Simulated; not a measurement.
Space group Pm-3m (No. 221). a = 4.022 Å, b = 4.022 Å, c = 4.022 Å, α = 90.00°, β = 90.00°, γ = 90.00°
| atom | site | symmetry | x | y | z |
| --- | --- | --- | --- | --- | --- |
| Zr | 1a | m-3m | 0.0000 | 0.0000 | 0.0000 |
| Pt | 3c | 4/mm.m | 0.0000 | 0.5000 | 0.5000 |

Equation of state of this ZrPt3 structure (not necessarily the ground state), with shape and atoms relaxed at each volume where symmetry leaves them free. It has no gap at any of these volumes. All numbers below come from DFT r2SCAN, scalar-relativistic, plane waves, PAW.

Plane waves to 500 eV, a k mesh through Γ of 10×10×10 on the computed 4-atom cell and Gaussian smearing (0.10 eV); no spin polarisation.

| V (Å³/atom) | E − E(largest V) (meV/atom) | P (GPa) |
| --- | --- | --- |
| 15.289 | 10.55 | 17.34 |
| 15.777 | -27.52 | 7.91 |
| 16.265 | -39.21 | 0.00 |
| 16.753 | -28.84 | -6.62 |
| 17.241 | 0.00 | -12.15 |

Q: Fit a third-order Birch–Murnaghan equation to E(V).

A: V0 = 16.27 Å³/atom, B0 = 241 GPa, B0' = 4.9.

Spin-orbit coupling is left out, which matters for the bands of heavy elements.

Wall-clock times with 4 atoms in the input, where recorded: r2SCAN single point (4 runs), 20 to 21 s each; r2SCAN cell relaxation, 88 s. They ran on one thread of Arm Neoverse V2. Each time covers all that its run computed. The hosts were shared with other jobs. The program was a development build.
